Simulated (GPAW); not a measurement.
Crystal: ZnSe (Stilleite).

```
CELL_PARAMETERS angstrom
0.00000 2.83380 2.83380
2.83380 0.00000 2.83380
2.83380 2.83380 0.00000
ATOMIC_POSITIONS crystal
Se 0.75000 0.75000 0.75000
Zn 0.00000 0.00000 0.00000
```

- Program: GPAW 26.7.0
- Task: relaxation of cell and atoms
- Functional: LDA
- Potentials or basis: the program's PAW data sets (release 1.2.1) made for this functional
- Cutoff: 600 eV
- Basis: pw
- k mesh: 8 × 8 × 8
- Occupations: fermi-dirac, width 0.05 eV
- Spin: no spin polarisation

At the start: pressure -3.6 GPa; volume 22.76 Å³/atom.

**Question.** Where does the relaxation end?

**Answer.** Over 3 steps the energy falls by 14.9 meV/atom and the volume is 21.41 Å³/atom (-5.9 %); space group F-43m (No. 216, to 0.05 Å).

The path:
```
step  energy change (eV)  largest force (eV/Å)  pressure (GPa)  volume (Å³)
   1              0.0000                0.0000           -3.63        45.51
   2             -0.0103                0.0000           -3.00        45.01
   3             -0.0298                0.0000            0.26        42.83
```

Final structure:
```xyz
2
Lattice="0.0000 2.7769 2.7769 2.7769 0.0000 2.7769 2.7769 2.7769 0.0000" Properties=species:S:1:pos:R:3 pbc="T T T"
Se    4.1654    4.1654    4.1654
Zn    0.0000    0.0000    0.0000
```

Caveat: the real-space grid changes only in steps as the cell moves.

Time and hardware: the LDA cell relaxation behind this (2 atoms in its input) took 52 s of wall time on one thread of Intel Xeon Platinum 8259CL (Skylake/Cascade Lake). The host was shared with other jobs, which can slow a run.
